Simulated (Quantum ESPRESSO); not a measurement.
# SnS (Fm-3m) in Quantum ESPRESSO: notebook

The runs below take SnS through dielectric tensor, with LDA, PBEsol.

Program: Quantum ESPRESSO 7.5. These are calculated values, not measurements. Logs are shortened: lines on timing, memory, paths and dates and some standing lists are left out, and cuts for length are marked.

**1. The structure**

It takes space group Fm-3m (No. 225, cubic). Conventional cell: a = 5.800 Å, b = 5.800 Å, c = 5.800 Å, α = 90.00°, β = 90.00°, γ = 90.00°. Sn (site symmetry m-3m) has 6 S at 2.90 Å as nearest neighbours. S (site symmetry m-3m) is surrounded by 6 Sn at 2.90 Å.

Measurements of this composition are mostly on another form, of space group No. 62.

**2. Dielectric tensor, LDA**

The input, pw.in:

```
&CONTROL
  calculation = 'scf'
  prefix = 'pwscf'
  outdir = './tmp'
  pseudo_dir = './pseudo'
  tprnfor = .true.
  tstress = .true.
  disk_io = 'low'
/
&SYSTEM
  ibrav = 0
  nat = 2
  ntyp = 2
  ecutwfc = 68
  ecutrho = 544
  nbnd = 16
  occupations = 'smearing'
  smearing = 'fd'
  degauss = 0.00367493
/
&ELECTRONS
  conv_thr = 4d-10
  electron_maxstep = 120
  mixing_beta = 0.5
/
ATOMIC_SPECIES
Sn   118.7100 sn_lda_v1.4.uspp.F.UPF
S     32.0600 s_lda_v1.4.uspp.F.UPF
CELL_PARAMETERS angstrom
   0.0000000000    2.9000000000    2.9000000000
   2.9000000000    0.0000000000    2.9000000000
   2.9000000000    2.9000000000    0.0000000000
ATOMIC_POSITIONS crystal
Sn     0.5000000000    0.5000000000    0.5000000000
S      0.0000000000    0.0000000000    0.0000000000
K_POINTS automatic
6 6 6 1 1 1
```

The input, gamma.in:

```
&CONTROL
  calculation = 'bands'
  prefix = 'pwscf'
  outdir = './tmp'
  pseudo_dir = './pseudo'
  disk_io = 'low'
  verbosity = 'high'
/
&SYSTEM
  ibrav = 0
  nat = 2
  ntyp = 2
  ecutwfc = 68
  ecutrho = 544
  nbnd = 16
  occupations = 'smearing'
  smearing = 'fd'
  degauss = 0.00367493
/
&ELECTRONS
  conv_thr = 1d-08
  electron_maxstep = 120
  mixing_beta = 0.5
  diago_full_acc = .true.
  startingwfc = 'random'
/
ATOMIC_SPECIES
Sn   118.7100 sn_lda_v1.4.uspp.F.UPF
S     32.0600 s_lda_v1.4.uspp.F.UPF
CELL_PARAMETERS angstrom
   0.0000000000    2.9000000000    2.9000000000
   2.9000000000    0.0000000000    2.9000000000
   2.9000000000    2.9000000000    0.0000000000
ATOMIC_POSITIONS crystal
Sn     0.5000000000    0.5000000000    0.5000000000
S      0.0000000000    0.0000000000    0.0000000000
K_POINTS crystal
1
0.0 0.0 0.0 1
```

The input, scf2.in:

```
&CONTROL
  calculation = 'scf'
  prefix = 'pwscf'
  outdir = './tmp'
  pseudo_dir = './pseudo'
  tprnfor = .true.
  tstress = .true.
  disk_io = 'low'
/
&SYSTEM
  ibrav = 0
  nat = 2
  ntyp = 2
  ecutwfc = 68
  ecutrho = 544
  nbnd = 16
  occupations = 'fixed'
/
&ELECTRONS
  conv_thr = 1d-13
  electron_maxstep = 120
  mixing_beta = 0.5
  startingpot = 'file'
/
ATOMIC_SPECIES
Sn   118.7100 sn_lda_v1.4.uspp.F.UPF
S     32.0600 s_lda_v1.4.uspp.F.UPF
CELL_PARAMETERS angstrom
   0.0000000000    2.9000000000    2.9000000000
   2.9000000000    0.0000000000    2.9000000000
   2.9000000000    2.9000000000    0.0000000000
ATOMIC_POSITIONS crystal
Sn     0.5000000000    0.5000000000    0.5000000000
S      0.0000000000    0.0000000000    0.0000000000
K_POINTS automatic
6 6 6 1 1 1
```

The input, ph.in:

```
dielectric of SnS
&INPUTPH
  prefix = 'pwscf'
  outdir = './tmp'
  tr2_ph = 1d-18
  fildyn = 'dyn'
  niter_ph = 90
  alpha_mix(1) = 0.7
  epsil = .true.
  trans = .false.
  zeu = .true.
/
0.0000000000 0.0000000000 0.0000000000
```

Potentials or basis: GBRV 1.5 LDA.

Run with:

```
$ OMP_NUM_THREADS=1 pw.x -in pw.in > pw.out
$ OMP_NUM_THREADS=1 pw.x -in gamma.in > gamma.out
$ OMP_NUM_THREADS=1 pw.x -in scf2.in > scf2.out
$ OMP_NUM_THREADS=1 ph.x -in ph.in > ph.out
```

pw.out:

```text
This program is part of the open-source Quantum ESPRESSO suite
     for quantum simulation of materials; please cite
[... 9 lines left out ...]
     --------------------
     sticks:   dense  smooth     PW     G-vecs:    dense   smooth      PW
     Sum        2245    1135    349                70481    25101    4111

     Using Slab Decomposition

     bravais-lattice index     =            0
     lattice parameter (alat)  =       7.7502  a.u.
     unit-cell volume          =     329.1703 (a.u.)^3
     number of atoms/cell      =            2
     number of atomic types    =            2
     number of electrons       =        20.00
     number of Kohn-Sham states=           16
     kinetic-energy cutoff     =      68.0000  Ry
     charge density cutoff     =     544.0000  Ry
     scf convergence threshold =      4.0E-10
     mixing beta               =       0.5000
     number of iterations used =            8  plain     mixing
     Exchange-correlation=  SLA  PZ   NOGX NOGC
                           (   1   1   0   0   0   0   0)

     celldm(1)=   7.750181  celldm(2)=   0.000000  celldm(3)=   0.000000
     celldm(4)=   0.000000  celldm(5)=   0.000000  celldm(6)=   0.000000

[... 8 lines left out ...]
               b(3) = (  0.707107  0.707107 -0.707107 )

     PseudoPot. # 1 for Sn read from file:
     sn_lda_v1.4.uspp.F.UPF
     Pseudo is Ultrasoft + core correction, Zval = 14.0
     Generated by new atomic code, or converted to UPF format
     Using radial grid of  891 points,  6 beta functions with:
                l(1) =   0
                l(2) =   0
                l(3) =   1
                l(4) =   1
                l(5) =   2
                l(6) =   2
     Q(r) pseudized with  8 coefficients,  rinner =    1.350   1.350   1.350
                                                       1.350   1.350

     PseudoPot. # 2 for S  read from file:
     s_lda_v1.4.uspp.F.UPF
     Pseudo is Ultrasoft + core correction, Zval =  6.0
     Generated by new atomic code, or converted to UPF format
     Using radial grid of  907 points,  6 beta functions with:
                l(1) =   0
                l(2) =   0
                l(3) =   1
                l(4) =   1
                l(5) =   2
                l(6) =   2
     Q(r) pseudized with  8 coefficients,  rinner =    1.300   1.300   1.300
                                                       1.300   1.300

     atomic species   valence    mass     pseudopotential
     Sn               14.00   118.71000     Sn( 1.00)
     S                 6.00    32.06000     S ( 1.00)

     48 Sym. Ops., with inversion, found

   Cartesian axes

     site n.     atom                  positions (alat units)
         1        Sn     tau(   1) = (   0.7071068   0.7071068   0.7071068  )
         2        S      tau(   2) = (   0.0000000   0.0000000   0.0000000  )

     number of k points=    28  Fermi-Dirac smearing, width (Ry)=  0.0037
                       cart. coord. in units 2pi/alat
        k(    1) = (   0.0589256   0.0589256   0.0589256), wk =   0.0185185
        k(    2) = (   0.1767767   0.1767767  -0.0589256), wk =   0.0555556
        k(    3) = (   0.2946278   0.2946278  -0.1767767), wk =   0.0555556
        k(    4) = (  -0.2946278  -0.2946278   0.4124790), wk =   0.0555556
        k(    5) = (  -0.1767767  -0.1767767   0.2946278), wk =   0.0555556
        k(    6) = (  -0.0589256  -0.0589256   0.1767767), wk =   0.0555556
[... 20 lines left out ...]
        k(   27) = (   0.2946278   0.2946278   0.2946278), wk =   0.0185185
        k(   28) = (  -0.2946278  -0.2946278   0.8838835), wk =   0.0555556

     Dense  grid:    70481 G-vectors     FFT dimensions: (  60,  60,  60)

     Smooth grid:    25101 G-vectors     FFT dimensions: (  45,  45,  45)

     Initial potential from superposition of free atoms

     starting charge      18.9999, renormalised to      20.0000
     Starting wfcs are   13 randomized atomic wfcs +    3 random wfcs

     Self-consistent Calculation

     iteration #  1     ecut=    68.00 Ry     beta= 0.50
     Davidson diagonalization with overlap
     ethr =  1.00E-02,  avg # of iterations = 10.2

     total energy              =    -182.89205740 Ry
     estimated scf accuracy    <       0.64358626 Ry

     iteration #  2     ecut=    68.00 Ry     beta= 0.50
     Davidson diagonalization with overlap
     ethr =  3.22E-03,  avg # of iterations =  2.0
[... 4 lines left out ...]
     iteration #  3     ecut=    68.00 Ry     beta= 0.50
     Davidson diagonalization with overlap
     ethr =  2.47E-04,  avg # of iterations =  3.4

     total energy              =    -183.05595965 Ry
     estimated scf accuracy    <       0.00342418 Ry

     iteration #  4     ecut=    68.00 Ry     beta= 0.50
     Davidson diagonalization with overlap
     c_bands:  1 eigenvalues not converged
     ethr =  1.71E-05,  avg # of iterations =  8.4

     total energy              =    -183.05669940 Ry
     estimated scf accuracy    <       0.00034852 Ry

     iteration #  5     ecut=    68.00 Ry     beta= 0.50
     Davidson diagonalization with overlap
     ethr =  1.74E-06,  avg # of iterations =  4.0

     total energy              =    -183.05679793 Ry
     estimated scf accuracy    <       0.00000883 Ry
[... 33 lines left out ...]
     total energy              =    -183.05680856 Ry
     estimated scf accuracy    <          7.3E-10 Ry

     iteration # 11     ecut=    68.00 Ry     beta= 0.50
     Davidson diagonalization with overlap
     ethr =  3.65E-12,  avg # of iterations =  4.6

     End of self-consistent calculation

          k = 0.0589 0.0589 0.0589 (  3119 PWs)   bands (ev):

   -13.1437 -13.1433 -13.1433 -13.1405 -13.1405  -5.5362   3.0780   5.8252
     5.8252   6.1061  12.4812  12.6077  12.6077  14.3696  14.4695  14.4695

          k = 0.1768 0.1768-0.0589 (  3115 PWs)   bands (ev):

   -13.1450 -13.1449 -13.1429 -13.1384 -13.1337  -5.2437   1.9838   5.4113
     6.0590   7.1581  10.6646  11.0319  12.1153  14.6455  14.8460  15.9313
[... 63 lines left out ...]
   -13.1552 -13.1478 -13.1391 -13.1275 -13.1234  -4.4529   0.3940   4.9535
     5.6576   7.6580   9.1895  10.4597  11.5355  15.3801  17.5037  18.3892

          k =-0.6482 0.0589 0.0589 (  3123 PWs)   bands (ev):

   -13.1784 -13.1532 -13.1300 -13.1180 -13.1175  -4.1264   1.9139   2.8623
     4.4800   4.6681  11.4541  13.3960  13.4310  13.7145  18.8591  20.1372

          k =-0.5303 0.1768-0.0589 (  3116 PWs)   bands (ev):

   -13.1677 -13.1474 -13.1363 -13.1237 -13.1207  -4.3120   1.1710   3.9789
     4.4175   5.9606  11.2779  12.0386  12.5424  13.9340  18.8021  19.1291

          k =-0.4125 0.0589 0.0589 (  3112 PWs)   bands (ev):

   -13.1615 -13.1496 -13.1351 -13.1273 -13.1258  -4.7311   1.5598   4.8747
     4.9255   5.9338  10.9533  11.9804  12.7465  13.1105  17.7555  18.3439

          k = 0.1768 0.1768 0.1768 (  3113 PWs)   bands (ev):
[... 41 lines left out ...]
   -13.1517 -13.1517 -13.1408 -13.1242 -13.1242  -4.5512   0.2148   6.0216
     6.0216   8.0686   9.2247   9.8654   9.8654  16.0419  17.6458  17.6458

          k =-0.2946-0.2946 0.8839 (  3127 PWs)   bands (ev):

   -13.1566 -13.1474 -13.1376 -13.1270 -13.1236  -4.3389   0.2981   4.6026
     5.7043   7.3761   9.5167  10.3091  11.8107  16.0670  17.2831  17.5923

     the Fermi energy is     8.4928 ev

!    total energy              =    -183.05680856 Ry
     estimated scf accuracy    <          3.1E-11 Ry
     smearing contrib. (-TS)   =      -0.00000463 Ry
     internal energy E=F+TS    =    -183.05680393 Ry

     The total energy is F=E-TS. E is the sum of the following terms:
     one-electron contribution =     -61.87922778 Ry
     hartree contribution      =      43.32815781 Ry
     xc contribution           =     -50.75424541 Ry
     ewald contribution        =    -113.75148855 Ry

     convergence has been achieved in  11 iterations

     Forces acting on atoms (cartesian axes, Ry/au):

     atom    1 type  1   force =    -0.00000000    0.00000000    0.00000000
     atom    2 type  2   force =     0.00000000   -0.00000000   -0.00000000

     Total force =     0.000000     Total SCF correction =     0.000000

     Computing stress (Cartesian axis) and pressure

          total   stress  (Ry/bohr**3)                   (kbar)     P=      -33.49
  -0.00022763   0.00000000   0.00000000          -33.49        0.00        0.00
   0.00000000  -0.00022763   0.00000000            0.00      -33.49        0.00
   0.00000000   0.00000000  -0.00022763            0.00        0.00      -33.49

=------------------------------------------------------------------------------=
   JOB DONE.
=------------------------------------------------------------------------------=
```

gamma.out:

```text
This program is part of the open-source Quantum ESPRESSO suite
     for quantum simulation of materials; please cite
         "P. Giannozzi et al., J. Phys.:Condens. Matter 21 395502 (2009);
         "P. Giannozzi et al., J. Phys.:Condens. Matter 29 465901 (2017);
         "P. Giannozzi et al., J. Chem. Phys. 152 154105 (2020);
     in publications or presentations arising from this work. More details at
[... 591 lines left out ...]

   -13.1440 -13.1440 -13.1440 -13.1406 -13.1406  -5.5941   3.4244   5.8169
     5.8169   5.8169  13.0577  13.0577  13.0577  14.2684  14.2684  14.2684

=------------------------------------------------------------------------------=
   JOB DONE.
=------------------------------------------------------------------------------=
```

scf2.out:

```text
This program is part of the open-source Quantum ESPRESSO suite
     for quantum simulation of materials; please cite
[... 9 lines left out ...]
     --------------------
     sticks:   dense  smooth     PW     G-vecs:    dense   smooth      PW
     Sum        2245    1135    349                70481    25101    4111
[... 334 lines left out ...]
  -0.00022702  -0.00000000  -0.00000000          -33.40       -0.00       -0.00
  -0.00000000  -0.00022702  -0.00000000           -0.00      -33.40       -0.00
  -0.00000000  -0.00000000  -0.00022702           -0.00       -0.00      -33.40

=------------------------------------------------------------------------------=
   JOB DONE.
=------------------------------------------------------------------------------=
```

It took 6.1 min on 1 thread of Arm Neoverse V2, shared host; peak memory 0.3 GiB.

Results:

* Free energy: -2490.6148 eV
* Pressure: -3.3 GPa
* Electronic dielectric tensor (diagonal): 31.29
* Born charges (mean of the diagonal): Sn +5.44; S -5.39 e

Levels at points of the mesh, in eV from the valence-band top:
```tsv
k point	band 6	band 7	band 8	band 9	band 10	band 11	band 12	band 13	band 14	band 15
(0.08, 0.08, 0.08)	-13.67	-5.06	-2.31	-2.31	-2.03	4.35	4.47	4.47	6.24	6.34
```

Electronic dielectric tensor:
```
31.29  0.00  0.00
 0.00 31.29  0.00
 0.00  0.00 31.29
```

Born effective charge tensors (e):
atom 1, Sn
```
5.44 0.00 0.00
0.00 5.44 0.00
0.00 0.00 5.44
```
atom 2, S
```
-5.39  0.00  0.00
 0.00 -5.39  0.00
 0.00  0.00 -5.39
```

Caveat: the mesh is thin for the dielectric tensor, Born charges and intensities, which usually come out too large; the cell is more than 3 GPa from zero pressure, which shifts response properties; the Born charges break their sum rule by 0.05 e, a sign of too thin a mesh.

**3. Dielectric tensor, PBEsol**

Edit pw.in of step 2 so:

```diff
@@ -26,4 +26,4 @@
 ATOMIC_SPECIES
-Sn   118.7100 sn_lda_v1.4.uspp.F.UPF
-S     32.0600 s_lda_v1.4.uspp.F.UPF
+Sn   118.7100 sn_pbesol_v1.4.uspp.F.UPF
+S     32.0600 s_pbesol_v1.4.uspp.F.UPF
 CELL_PARAMETERS angstrom
```

Edit gamma.in of step 2 so:

```diff
@@ -27,4 +27,4 @@
 ATOMIC_SPECIES
-Sn   118.7100 sn_lda_v1.4.uspp.F.UPF
-S     32.0600 s_lda_v1.4.uspp.F.UPF
+Sn   118.7100 sn_pbesol_v1.4.uspp.F.UPF
+S     32.0600 s_pbesol_v1.4.uspp.F.UPF
 CELL_PARAMETERS angstrom
```

Edit scf2.in of step 2 so:

```diff
@@ -25,4 +25,4 @@
 ATOMIC_SPECIES
-Sn   118.7100 sn_lda_v1.4.uspp.F.UPF
-S     32.0600 s_lda_v1.4.uspp.F.UPF
+Sn   118.7100 sn_pbesol_v1.4.uspp.F.UPF
+S     32.0600 s_pbesol_v1.4.uspp.F.UPF
 CELL_PARAMETERS angstrom
```

ph.in is that of step 2.

Potentials or basis: GBRV 1.5 PBEsol.

Run with:

```
$ OMP_NUM_THREADS=1 pw.x -in pw.in > pw.out
$ OMP_NUM_THREADS=1 pw.x -in gamma.in > gamma.out
$ OMP_NUM_THREADS=1 pw.x -in scf2.in > scf2.out
$ OMP_NUM_THREADS=1 ph.x -in ph.in > ph.out
```

pw.out:

```text
This program is part of the open-source Quantum ESPRESSO suite
     for quantum simulation of materials; please cite
[... 9 lines left out ...]
     --------------------
     sticks:   dense  smooth     PW     G-vecs:    dense   smooth      PW
     Sum        2245    1135    349                70481    25101    4111

     Using Slab Decomposition

     bravais-lattice index     =            0
     lattice parameter (alat)  =       7.7502  a.u.
     unit-cell volume          =     329.1703 (a.u.)^3
     number of atoms/cell      =            2
     number of atomic types    =            2
     number of electrons       =        20.00
     number of Kohn-Sham states=           16
     kinetic-energy cutoff     =      68.0000  Ry
     charge density cutoff     =     544.0000  Ry
     scf convergence threshold =      4.0E-10
     mixing beta               =       0.5000
     number of iterations used =            8  plain     mixing
     Exchange-correlation= SLA  PW   PSX  PSC
                           (   1   4  10   8   0   0   0)

     celldm(1)=   7.750181  celldm(2)=   0.000000  celldm(3)=   0.000000
     celldm(4)=   0.000000  celldm(5)=   0.000000  celldm(6)=   0.000000

[... 8 lines left out ...]
               b(3) = (  0.707107  0.707107 -0.707107 )

     PseudoPot. # 1 for Sn read from file:
     sn_pbesol_v1.4.uspp.F.UPF
     Pseudo is Ultrasoft + core correction, Zval = 14.0
     Generated by new atomic code, or converted to UPF format
[... 91 lines left out ...]

     iteration #  3     ecut=    68.00 Ry     beta= 0.50
     Davidson diagonalization with overlap
     c_bands:  1 eigenvalues not converged
     ethr =  2.48E-04,  avg # of iterations =  3.9

     total energy              =    -182.99472164 Ry
     estimated scf accuracy    <       0.00316617 Ry

     iteration #  4     ecut=    68.00 Ry     beta= 0.50
     Davidson diagonalization with overlap
     ethr =  1.58E-05,  avg # of iterations =  7.1
[... 46 lines left out ...]
     iteration # 11     ecut=    68.00 Ry     beta= 0.50
     Davidson diagonalization with overlap
     ethr =  2.84E-12,  avg # of iterations =  3.4

     End of self-consistent calculation

          k = 0.0589 0.0589 0.0589 (  3119 PWs)   bands (ev):

   -13.0153 -13.0148 -13.0148 -13.0092 -13.0092  -5.3983   3.3305   5.9778
     5.9778   6.2761  12.7230  12.8579  12.8579  14.5256  14.6089  14.6089
[... 73 lines left out ...]
   -13.0467 -13.0247 -12.9986 -12.9899 -12.9894  -4.0046   2.1557   3.0492
     4.6356   4.8402  11.5868  13.6458  13.6651  13.9564  19.0044  20.2991

          k =-0.5303 0.1768-0.0589 (  3116 PWs)   bands (ev):

   -13.0361 -13.0189 -13.0053 -12.9953 -12.9924  -4.1889   1.4053   4.1440
     4.5783   6.1545  11.4864  12.2087  12.7697  14.1569  18.9693  19.2819

          k =-0.4125 0.0589 0.0589 (  3112 PWs)   bands (ev):
[... 51 lines left out ...]
   -13.0256 -13.0163 -13.0092 -12.9983 -12.9949  -4.2186   0.5289   4.7571
     5.8496   7.5952   9.7175  10.5336  12.0358  16.2252  17.4562  17.7373

     the Fermi energy is     8.6992 ev

!    total energy              =    -182.99520349 Ry
     estimated scf accuracy    <          2.4E-10 Ry
     smearing contrib. (-TS)   =      -0.00000518 Ry
     internal energy E=F+TS    =    -182.99519831 Ry

     The total energy is F=E-TS. E is the sum of the following terms:
     one-electron contribution =     -61.69754443 Ry
     hartree contribution      =      43.30857004 Ry
     xc contribution           =     -50.85473537 Ry
     ewald contribution        =    -113.75148855 Ry

     convergence has been achieved in  11 iterations

     Forces acting on atoms (cartesian axes, Ry/au):

     atom    1 type  1   force =    -0.00000000    0.00000000    0.00000000
     atom    2 type  2   force =     0.00000000   -0.00000000   -0.00000000

     Total force =     0.000000     Total SCF correction =     0.000000

     Computing stress (Cartesian axis) and pressure

          total   stress  (Ry/bohr**3)                   (kbar)     P=      -17.63
  -0.00011988   0.00000000   0.00000000          -17.63        0.00        0.00
   0.00000000  -0.00011988   0.00000000            0.00      -17.63        0.00
   0.00000000   0.00000000  -0.00011988            0.00        0.00      -17.63

=------------------------------------------------------------------------------=
   JOB DONE.
=------------------------------------------------------------------------------=
```

scf2.out:

```text
This program is part of the open-source Quantum ESPRESSO suite
     for quantum simulation of materials; please cite
[... 9 lines left out ...]
     --------------------
     sticks:   dense  smooth     PW     G-vecs:    dense   smooth      PW
     Sum        2245    1135    349                70481    25101    4111
[... 331 lines left out ...]
  -0.00012140   0.00000000   0.00000000          -17.86        0.00        0.00
   0.00000000  -0.00012140   0.00000000            0.00      -17.86        0.00
   0.00000000   0.00000000  -0.00012140            0.00        0.00      -17.86

=------------------------------------------------------------------------------=
   JOB DONE.
=------------------------------------------------------------------------------=
```

Run time: 5.8 min. Hardware: 1 thread of Arm Neoverse V2, shared host; peak memory 0.3 GiB.

What came out:

```yaml
Free_energy: -2489.7766 eV
Pressure: -1.8 GPa
Electronic_dielectric_tensor_diagonal: 31.43
Born_charges_mean_of_the_diagonal: Sn +5.42; S -5.36 e
```

Levels at points of the mesh, in eV from the valence-band top:
```csv
k point,band 8,band 9,band 10,band 11,band 12,band 13
"(0.08, 0.08, 0.08)",-2.37,-2.37,-2.07,4.38,4.51,4.51
```

Electronic dielectric tensor:
```
31.43  0.00  0.00
 0.00 31.43  0.00
 0.00  0.00 31.43
```

Born effective charge tensors (e):
atom 1, Sn
```
5.42 0.00 0.00
0.00 5.42 0.00
0.00 0.00 5.42
```
atom 2, S
```
-5.36  0.00  0.00
 0.00 -5.36  0.00
 0.00  0.00 -5.36
```

Caveat: the mesh is thin for the dielectric tensor, Born charges and intensities, which usually come out too large; the Born charges break their sum rule by 0.06 e, a sign of too thin a mesh.
